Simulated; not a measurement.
# SiC (Moissanite 3C) (F-43m): a series of runs

Aim: see how the results for SiC (Moissanite 3C) move with the level of theory and the settings. Levels: LDA, BLYP+D3(BJ). Tasks: relaxation of cell and atoms.

Program: an electronic-structure code. These are calculated values, not measurements. Logs are shortened: lines on timing, memory, paths and dates and some standing lists are left out, and cuts for length are marked.

### 1 The crystal as given

The structure is cubic, space group F-43m (No. 216). The conventional cell has a = 4.358 Å, b = 4.358 Å, c = 4.358 Å, α = 90.00°, β = 90.00°, γ = 90.00°. Si (site symmetry -43m) is surrounded by 4 C at 1.89 Å. C (site symmetry -43m) has 4 Si at 1.89 Å as nearest neighbours.

### 2 Relaxation of cell and atoms, LDA

File input.yaml:

```yaml
crystal:
  lattice:
    - [0.0, 2.179, 2.179]
    - [2.179, 0.0, 2.179]
    - [2.179, 2.179, 0.0]
  atoms:
    - { symbol: Si, position: [0.0, 0.0, 0.0] }
    - { symbol: C, position: [0.75, 0.75, 0.75] }
kpoints:
  mp_grid: { grid: [10, 10, 10] }
scf:
  occupations: { method: fermi_dirac, width: 0.05 }
hamiltonian:
  xc: lda
  pseudopotentials: { kind: all_electron, lapw: { basis_error: 0.001 } }
output:
  forces: true
  stress: true
relax:
  f_tol: 0.01
  max_steps: 60
  cell: {}
```

Potentials or basis: all-electron LAPW, scalar-relativistic.

Launch:

```
$ dft run input.yaml --threads 1 --pin off --max-ram 3072MiB --backend cpu --events-out ev --progress --plain --runs-dir out
```

Output:

```text
Warning: RAYON_NUM_THREADS=1 ignored (pool sized by the plan → 1); use --threads N
The last accepted step is kept in <dir> (removed where the run ends without a failure and the disk answers)
LAPW: plane waves up to 9.915 Å⁻¹, error target 1.0e-3 eV per atom; small_component_spin mean_spin; C in spheres of 0.854 Å, 6 of its electrons in bands, Dirac shells []; Si in spheres of 0.976 Å, 12 of its electrons in bands, Dirac shells [] (how accurate: hamiltonian.pseudopotentials.lapw.basis_error, Limitations)
Engine: dft, x86_64-unknown-linux-gnu
Pseudopotentials: kind: all_electron
Pseudopotential: Si, LAPW, valence charge 12, lapw/all_electron/scalar/gaussian/Si, Koelling and Harmon's equation, gaussian nucleus
Pseudopotential: C, LAPW, valence charge 6, lapw/all_electron/scalar/gaussian/C, Koelling and Harmon's equation, gaussian nucleus
Functional definition: SPW92
  exchange = slater_x
  correlation = pw_c
Crystal: 2 atoms, lattice volume = 20.692 Å³
Basis set: ecut = 374.51978899970726 eV, 331 PW (Γ), exchange–correlation at level 2
Bands: 13, of which v1, the nominal top of the filled ones, is band 9 counted from 1 (8 counted from 0)
Symmetry: 24 space group operations
Space group: F-43m (ITA 216), of the structure as read, at distance tolerance 2.7e-5 Å
k-points: 47 of 1000 (time reversal used)
Non-local potential: Si, projectors of the file, none
Non-local potential: C, projectors of the file, none
Initial density: superposition of atomic densities (chi_scale 0.1, normalization cell, long waves kept (reshape's long-wave potential 0.00 eV rms))
Initial wavefunctions: plane waves of lowest kinetic energy (no species holds an atomic orbital)
Functional: x = slater, c = lda
iter 1 solved again at ethr=2.90e-2 eV; its pass at ethr=1.00e-1 eV (dr2=5.22e0 eV) is discarded
SCF iter   1: F=—  HF=-8896.698970 eV  |F-HF|=—  |Δ(HF+E_count)|=         —  Δρ=1.45e-1  dr2=5.23e0  ethr=2.90e-2  ⟨swp⟩=2.0  Hψ=4251  notcnv=0
preconditioner: auto → none  [insulator: Δε(μ)=3.606 eV  Ē_g=14.761 eV  σ=0.050 eV  W_gap=1.00  n_scr=8 (ndim 8)  ℏωp=23.1 eV  f_vac=0.000  D(μ)=0.00/eV (n_scr^D=0)  ε∞_Penn≈3.4]
iter 2 solved again at ethr=1.38e-3 eV; its pass at ethr=2.90e-2 eV (dr2=2.49e-1 eV) is discarded
SCF iter   2: F=—  HF=-8894.845575 eV  |F-HF|=—  |Δ(HF+E_count)|=    1.85e0  Δρ=4.19e-2  dr2=2.50e-1  ethr=1.38e-3  ⟨swp⟩=2.0  Hψ=3259  notcnv=0
SCF iter   3: F=—  HF=-8894.704678 eV  |F-HF|=—  |Δ(HF+E_count)|=         —  Δρ=1.69e-2  dr2=3.52e-2  ethr=1.38e-3  ⟨swp⟩=3.0  Hψ=1890  notcnv=0
the basis was enlarged: its passes take 54.1 KiB over the memory plan, 1 of 1 planned eigensolver slots
SCF iter   4: F=—  HF=-8894.693312 eV  |F-HF|=—  |Δ(HF+E_count)|=   1.14e-2  Δρ=9.34e-4  dr2=1.09e-4  ethr=1.95e-4  ⟨swp⟩=2.0  Hψ=1645  notcnv=0
SCF iter   5: F=—  HF=-8894.693291 eV  |F-HF|=—  |Δ(HF+E_count)|=   2.02e-5  Δρ=1.62e-4  dr2=2.96e-6  ethr=6.04e-7  ⟨swp⟩=3.0  Hψ=1628  notcnv=0
SCF iter   6: F=—  HF=-8894.693291 eV  |F-HF|=—  |Δ(HF+E_count)|=   1.02e-7  Δρ=4.36e-5  dr2=2.12e-7  ethr=1.64e-8  ⟨swp⟩=2.0  Hψ=1457  notcnv=0
SCF iter   7: F=-8894.693291 eV  HF=-8894.693291 eV  |F-HF|=1.03e-9  |Δ(HF+E_count)|=   8.72e-8  Δρ=2.90e-6  dr2=8.93e-10  ethr=1.18e-9  ⟨swp⟩=3.0  Hψ=1546  notcnv=0
SCF 1 converged in 7 iterations: F = -8894.693291 eV  dr2 = 8.93e-10
[... 26 lines left out ...]
Basis set: ecut = 379.5817560047272 eV, 331 PW (Γ), exchange–correlation at level 2
iter 1 solved again at ethr=6.27e-10 eV; its pass at ethr=1.00e-1 eV (dr2=1.13e-7 eV) is discarded
SCF iter   1: F=—  HF=-8894.699105 eV  |F-HF|=—  |Δ(HF+E_count)|=         —  Δρ=3.12e-5  dr2=1.81e-7  ethr=6.27e-10  ⟨swp⟩=4.7  Hψ=3054  notcnv=0
preconditioner: auto → none  [insulator: Δε(μ)=1.299 eV  Ē_g=14.099 eV  σ=0.050 eV  W_gap=1.00  n_scr=8 (ndim 8)  ℏωp=23.3 eV  f_vac=0.000  D(μ)=0.00/eV (n_scr^D=0)  ε∞_Penn≈3.7]
SCF iter   2: F=-8894.699105 eV  HF=-8894.699105 eV  |F-HF|=9.04e-9  |Δ(HF+E_count)|=   8.08e-8  Δρ=9.19e-6  dr2=1.21e-8  ethr=6.27e-10  ⟨swp⟩=3.0  Hψ=1632  notcnv=0
SCF 4 converged in 2 iterations: F = -8894.699105 eV  dr2 = 1.21e-8
relax step   4: F+E_penalty+E_count = -8894.69910460 eV  Δ(F+E_penalty+E_count) = -1.224e-6 eV  max|allowed force component| = 1.295e-16 eV/Å  Δτ_max = 0.0000 Å  P = -0.002 GPa  Ω = 20.279 Å³  (2 SCF iters, accepted)
iter 1 solved again at ethr=6.74e-11 eV; its pass at ethr=1.00e-1 eV (dr2=1.21e-8 eV) is discarded
SCF iter   1: F=—  HF=-8894.699105 eV  |F-HF|=—  |Δ(HF+E_count)|=         —  Δρ=9.21e-6  dr2=1.22e-8  ethr=6.74e-11  ⟨swp⟩=3.0  Hψ=2882  notcnv=0
preconditioner: auto → none  [insulator: Δε(μ)=1.300 eV  Ē_g=14.099 eV  σ=0.050 eV  W_gap=1.00  n_scr=8 (ndim 8)  ℏωp=23.3 eV  f_vac=0.000  D(μ)=0.00/eV (n_scr^D=0)  ε∞_Penn≈3.7]
SCF iter   2: F=-8894.699105 eV  HF=-8894.699105 eV  |F-HF|=2.76e-10  |Δ(HF+E_count)|=   1.04e-8  Δρ=3.77e-6  dr2=1.29e-9  ethr=6.74e-11  ⟨swp⟩=3.0  Hψ=1593  notcnv=0
SCF 5 converged in 2 iterations: F = -8894.699105 eV  dr2 = 1.29e-9
relax step   5: F+E_penalty+E_count = -8894.69910462 eV  Δ(F+E_penalty+E_count) = -2.127e-8 eV  max|allowed force component| = 1.434e-16 eV/Å  Δτ_max = 0.0000 Å  P = +0.000 GPa  Ω = 20.279 Å³  stress off target by 3.79e-4 GPa  SCF on the basis re-selected at this cell (its energy is not comparable with the rows above)  (2 SCF iters)
basis re-selected at this cell: Δ(F+E_penalty+E_count) = -2.127e-8 eV, ΔP = +0.002 GPa vs the last step (what re-selecting the basis moved, after the strain that the cell walked since its last selection, with what the two solves' SCF thresholds leave and, on support functions, any second-order correction that the steps lacked; it is no measure of the basis error at this ecutwfc). This SCF's stress stands 3.79e-4 GPa from its target on what of the cell is left free (relax.cell.stress_tol is 5.00e-2 GPa) and its largest allowed force component is 1.43e-16 eV/Å (relax.f_tol is 1.00e-2 eV/Å): within both
SCF converged after 2 iterations
Free energy (F): -8894.699105 eV
Harris-Foulkes:  -8894.699105 eV  (|F-HF|=2.76e-10)
Internal energy: -8894.699105 eV  (E = F + TS)
E sigma→0 (E₀):  -8894.699105 eV
Entropy (-TS):   -0.000000 eV (-0.000 meV/atom)
Fermi energy:    11.480270 eV
--- Per-component energies (eV) ---
  E_band       = -1172.088527
  E_kinetic    = 8902.917075
  E_xc         = -681.442868
  E_electrostatic = -17116.173312  (all electrons and nuclei)
  E_smearing   = -0.000000  (= −TS)
  E_closure    = 0.000000  (closes the sum)
  E_atoms      = -8878.040847  (free atoms, spherical and without spin; not in F)
  Σ components = -8894.699105   (vs F -8894.699105, Δ=0.00e0)
  Basis errors (estimates in eV, not in F): energy 5.2e-4 per atom: plane waves 4.9e-4 (3.1e-4 summed), levels above the bands 8.7e-61, relativity 7.9e-9, radial functions 2.8e-5, core shells 8.2e-13; eigenvalues (radial functions only) 2.5e-6; not estimated: angular momenta, meshes, grids; target (lapw.basis_error) 1.0e-3; muffin-tin radii C 0.848 Å, Si 0.970 Å
--- Forces (eV/Å), atoms counted from 1 ---
  atom   1  Si    -0.00000000    -0.00000000    -0.00000000
  atom   2  C      0.00000000    -0.00000000     0.00000000
  max |Σ_I F_I| component: 4.63e-17 eV/Å
--- Stress (GPa, compression-positive) ---
        0.000379       0.000000      -0.000000
        0.000000       0.000379      -0.000000
       -0.000000      -0.000000       0.000379
  P = ⅓ Tr σ = 0.0004 GPa (0.004 kbar)
--- Relaxed structure (4 steps of the walk, 4 accepted, 1 SCFs on fresh bases) ---
  F+E_penalty+E_count = -8894.69910462 eV   max|allowed force component| = 1.434e-16 eV/Å   (the final SCF, on the basis selected at the relaxed cell)
  cell:  # Å, volume = 20.2794 Å³
    - [-1.0031513689763194e-34, 2.1644220516231147, 2.1644220516231147]
    - [2.1644220516231147, -1.655995910691067e-33, 2.1644220516231147]
    - [2.1644220516231147, 2.1644220516231147, -1.050920481784716e-34]
  atoms:
    - { symbol: Si, position: [9.408270527003531e-35, -3.5158735730881695e-35, -1.4161317288657915e-34] }
    - { symbol: C, position: [0.75, 0.75, 0.75] }
```

Wall time 41 s (1 thread of Intel Xeon at 2.50GHz (Skylake/Cascade Lake), shared host); peak memory 0.29 GiB.

What came out:

```
Free energy                            : -8894.6991 eV
Relaxed volume                         : 10.14 Å³/atom
Relaxed cell                           : a = 3.061 Å, b = 3.061 Å, c = 3.061 Å, α = 60.00°, β = 60.00°, γ = 60.00°
Space group after relaxing (to 0.05 Å) : F-43m (No. 216)
Energy gained by relaxing              : 2.9 meV/atom
Ionic steps                            : 5
Pressure after relaxing                : 0.0 GPa
Band gap on the k mesh                 : 1.30 eV
```

The path:
| step | energy change (eV) | largest force (eV/Å) | volume (Å³) |
| --- | --- | --- | --- |
| 1 | 0.0000 | 0.0000 | 20.69 |
| 2 | -0.0045 | 0.0000 | 20.47 |
| 3 | -0.0058 | 0.0000 | 20.27 |
| 4 | -0.0058 | 0.0000 | 20.28 |
| 5 | -0.0058 | 0.0000 | 20.28 |

Final structure:
```
CELL_PARAMETERS angstrom
0.00000 2.16442 2.16442
2.16442 0.00000 2.16442
2.16442 2.16442 0.00000
ATOMIC_POSITIONS crystal
Si 0.00000 0.00000 0.00000
C 0.75000 0.75000 0.75000
```

### 3 Relaxation of cell and atoms, BLYP+D3(BJ)

input.yaml, as its differences from that of step 2:

```diff
@@ -13,3 +13,4 @@
 hamiltonian:
-  xc: lda
+  xc: blyp
+  dispersion: d3bj
   pseudopotentials: { kind: all_electron, lapw: { basis_error: 0.001 } }
@@ -19,3 +20,3 @@
 relax:
-  f_tol: 0.01
+  f_tol: 0.02
   max_steps: 60
```

Potentials or basis: all-electron LAPW, scalar-relativistic.

Launch:

```
$ dft run input.yaml --threads 1 --pin off --max-ram 3072MiB --backend cpu --events-out ev --progress --plain --runs-dir out
```

Output:

```text
Warning: RAYON_NUM_THREADS=1 ignored (pool sized by the plan → 1); use --threads N
The last accepted step is kept in <dir> (removed where the run ends without a failure and the disk answers)
LAPW: plane waves up to 9.913 Å⁻¹, error target 1.0e-3 eV per atom; small_component_spin mean_spin; C in spheres of 0.855 Å, 6 of its electrons in bands, Dirac shells []; Si in spheres of 0.976 Å, 12 of its electrons in bands, Dirac shells [] (how accurate: hamiltonian.pseudopotentials.lapw.basis_error, Limitations)
Engine: dft, x86_64-unknown-linux-gnu
Pseudopotentials: kind: all_electron
Pseudopotential: Si, LAPW, valence charge 12, lapw/all_electron/scalar/gaussian/Si, Koelling and Harmon's equation, gaussian nucleus
Pseudopotential: C, LAPW, valence charge 6, lapw/all_electron/scalar/gaussian/C, Koelling and Harmon's equation, gaussian nucleus
Functional definition: BLYP
  parameter beta = 0.0042
  parameter a = 0.04918
  parameter b = 0.132
  parameter c = 0.2533
  parameter d = 0.349
  exchange = b88_x(beta = beta)
  correlation = lyp_c(a = a, b = b, c = c, d = d)
Crystal: 2 atoms, lattice volume = 20.692 Å³
Basis set: ecut = 374.4280394323146 eV, 331 PW (Γ), exchange–correlation at level 2
Bands: 13, of which v1, the nominal top of the filled ones, is band 9 counted from 1 (8 counted from 0)
Symmetry: 24 space group operations
Space group: F-43m (ITA 216), of the structure as read, at distance tolerance 2.7e-5 Å
k-points: 47 of 1000 (time reversal used)
Non-local potential: Si, projectors of the file, none
Non-local potential: C, projectors of the file, none
[... 46 lines left out ...]
basis re-selected at this cell: Δ(F+E_penalty+E_count) = -1.360e-7 eV, ΔP = +0.000 GPa vs the last step (what re-selecting the basis moved, after the strain that the cell walked since its last selection, with what the two solves' SCF thresholds leave and, on support functions, any second-order correction that the steps lacked; it is no measure of the basis error at this ecutwfc). This SCF's stress stands 1.66e-2 GPa from its target on what of the cell is left free (relax.cell.stress_tol is 5.00e-2 GPa) and its largest allowed force component is 1.25e-16 eV/Å (relax.f_tol is 2.00e-2 eV/Å): within both
SCF converged after 2 iterations
Free energy (F): -8935.203591 eV
Harris-Foulkes:  -8935.203591 eV  (|F-HF|=3.44e-9)
Internal energy: -8935.203591 eV  (E = F + TS)
E sigma→0 (E₀):  -8935.203591 eV
Fermi energy:    12.156674 eV
--- Per-component energies (eV) ---
  E_band       = -1174.436208
  E_kinetic    = 8958.432274
  E_xc         = -722.802835
  E_electrostatic = -17169.529411  (all electrons and nuclei)
  E_disp       = -1.303619  (pairwise vdW)
  E_smearing   = -0.000000  (= −TS)
  E_closure    = 0.000000  (closes the sum)
  E_atoms      = -8920.351870  (free atoms, spherical and without spin; not in F)
  Σ components = -8935.203591   (vs F -8935.203591, Δ=0.00e0)
  Basis errors (estimates in eV, not in F): energy 5.4e-4 per atom: plane waves 4.9e-4 (3.0e-4 summed), levels above the bands 3.4e-60, relativity 4.4e-8, radial functions 5.0e-5, core shells 2.9e-13; eigenvalues (radial functions only) 2.4e-6; not estimated: angular momenta, meshes, grids; target (lapw.basis_error) 1.0e-3; muffin-tin radii C 0.852 Å, Si 0.973 Å
--- Forces (eV/Å), atoms counted from 1 ---
  atom   1  Si    -0.00000000    -0.00000000    -0.00000000
  atom   2  C      0.00000000     0.00000000     0.00000000
  max |Σ_I F_I| component: 2.78e-17 eV/Å
--- Stress (GPa, compression-positive) ---
        0.016649      -0.000000      -0.000000
       -0.000000       0.016649      -0.000000
       -0.000000      -0.000000       0.016649
  P = ⅓ Tr σ = 0.0166 GPa (0.166 kbar)
--- Relaxed structure (3 steps of the walk, 3 accepted, 1 SCFs on fresh bases) ---
  F+E_penalty+E_count = -8935.20359085 eV   max|allowed force component| = 1.249e-16 eV/Å   (the final SCF, on the basis selected at the relaxed cell)
  cell:  # Å, volume = 20.4882 Å³
    - [-8.152595252632947e-34, 2.1718240203256416, 2.1718240203256416]
    - [2.1718240203256416, -7.643058049343386e-35, 2.1718240203256416]
    - [2.1718240203256416, 2.1718240203256416, -7.0061365452314365e-34]
  atoms:
    - { symbol: Si, position: [-7.917908406823767e-35, 7.181358787584347e-35, 6.076534358725215e-35] }
    - { symbol: C, position: [0.75, 0.75, 0.75] }
```

Run time: 38 s. Hardware: 1 thread of Intel Xeon at 2.50GHz (Skylake/Cascade Lake), shared host; peak memory 0.29 GiB.

Results:

- Free energy: -8935.2036 eV
- Relaxed volume: 10.24 Å³/atom
- Relaxed cell: a = 3.071 Å, b = 3.071 Å, c = 3.071 Å, α = 60.00°, β = 60.00°, γ = 60.00°
- Space group after relaxing (to 0.05 Å): F-43m (No. 216)
- Energy gained by relaxing: 0.7 meV/atom
- Ionic steps: 4
- Pressure after relaxing: 0.0 GPa
- Band gap on the k mesh: 1.69 eV

Step by step:
| step | energy change (eV) | largest force (eV/Å) | volume (Å³) |
| --- | --- | --- | --- |
| 1 | 0.0000 | 0.0000 | 20.69 |
| 2 | -0.0010 | 0.0000 | 20.59 |
| 3 | -0.0013 | 0.0000 | 20.49 |
| 4 | -0.0013 | 0.0000 | 20.49 |

Final structure:
```
CELL_PARAMETERS angstrom
0.00000 2.17182 2.17182
2.17182 0.00000 2.17182
2.17182 2.17182 0.00000
ATOMIC_POSITIONS crystal
Si 0.00000 0.00000 0.00000
C 0.75000 0.75000 0.75000
```

A k mesh can miss the band edges.
